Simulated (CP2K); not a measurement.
Crystal: CoO.

```
CELL_PARAMETERS angstrom
3.01440 0.00000 0.00000
1.50720 2.61054 0.00000
1.50720 0.87018 2.46124
ATOMIC_POSITIONS crystal
Co 0.00000 0.00000 0.00000
O 0.50000 0.50000 0.50000
```

Base run:

* Program: CP2K 2026.2
* Functional: PBE
* Dispersion: rVV10
* Potentials or basis: POTENTIAL_UZH Co GTH-PBE-q17, O GTH-PBE-q6; TZVP-MOLOPT-PBE-GTH basis
* Density cutoff: 11565 eV
* k mesh: 11 × 11 × 11
* Occupations: fermi-dirac, width 0.05 eV
* Spin: collinear spin, ferromagnetic start
* Starting moments: [2.0, 0.0] μB

Its results: pressure -2.7 GPa; site moments Co +2.74; O +0.26 μB.

Problem. The run is repeated on the same cell with these changes: dispersion from rVV10 to D3. What comes out?

Solution. Pressure -3.9 GPa; site moments Co +2.74; O +0.26 μB.

Caveats: the basis of atomic orbitals isn't converged, which shifts pressures, moduli and gaps; a cell with one magnetic atom can't hold antiferromagnetic order, which such compounds often take.

Time and hardware: of two timed runs behind this (inputs of 2 atoms), the shorter took 3.5 min of wall time and the longer 4.9 min, on one thread of Arm Neoverse V1. For example: PBE+D3 single point, 3.5 min. Launch command: `OMP_NUM_THREADS=1 cp2k.psmp -i coo_scf.inp -o coo_scf.out`. The hosts were shared with other jobs.
